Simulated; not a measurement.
## Point defect: F on an O site in SiO2

Theory: DFT PBE, scalar-relativistic, plane waves, PAW. (420 eV cutoff, 2×2×2 k-mesh, shifted by half a step, Gaussian smearing of 0.01 eV, collinear spin)

Host crystal, relaxed:

```yaml
crystal:
  lattice:
    - [5.10538, 0.00000, 0.00000]
    - [-2.55269, 4.42139, 0.00000]
    - [0.00000, 0.00000, 5.58505]
  atoms:
    - { symbol: Si, position: [0.00000, 0.50000, 0.66667] }
    - { symbol: Si, position: [0.50000, 0.50000, 0.33333] }
    - { symbol: Si, position: [0.50000, 0.00000, 0.00000] }
    - { symbol: O, position: [0.79198, 0.58396, 0.50000] }
    - { symbol: O, position: [0.20802, 0.79198, 0.83333] }
    - { symbol: O, position: [0.58396, 0.79198, 0.16667] }
    - { symbol: O, position: [0.20802, 0.41604, 0.50000] }
    - { symbol: O, position: [0.79198, 0.20802, 0.83333] }
    - { symbol: O, position: [0.41604, 0.20802, 0.16667] }
```

Supercell of 27 atoms, rows in host cell vectors: 0 -1 1; 1 1 1; -1 0 1. Atoms relax at the host's cell from a start displaced at random by 0.05 Å near the defect, so other minima may exist. The cell is small, so energies carry finite-size errors of tenths of an eV. The host's Kohn–Sham gap is 5.54 eV. Atoms are taken from and returned to the elements' standard states.

Defect: F on an O site set at (0.792, 0.584, 0.500) of the host cell. In charge 0 some atom moved by up to 1.1 Å, so the relaxed defect can differ in kind from the start. Before relaxation its nearest neighbours are 2 Si at 1.62 Å.

| charge | E_f at the valence band top (eV) | moment (μB) | largest move (Å) | atoms near the site |
| --- | --- | --- | --- | --- |
| 0 | 2.57 | 1.00 | 1.13 | 1 Si at 1.60 Å, 1 O at 2.52 Å, 1 O at 2.62 Å, 1 O at 2.66 Å, 1 Si at 2.81 Å |

Cost: 2 runs of about 19 core-minutes in all, on Arm Neoverse V1 (shared hosts).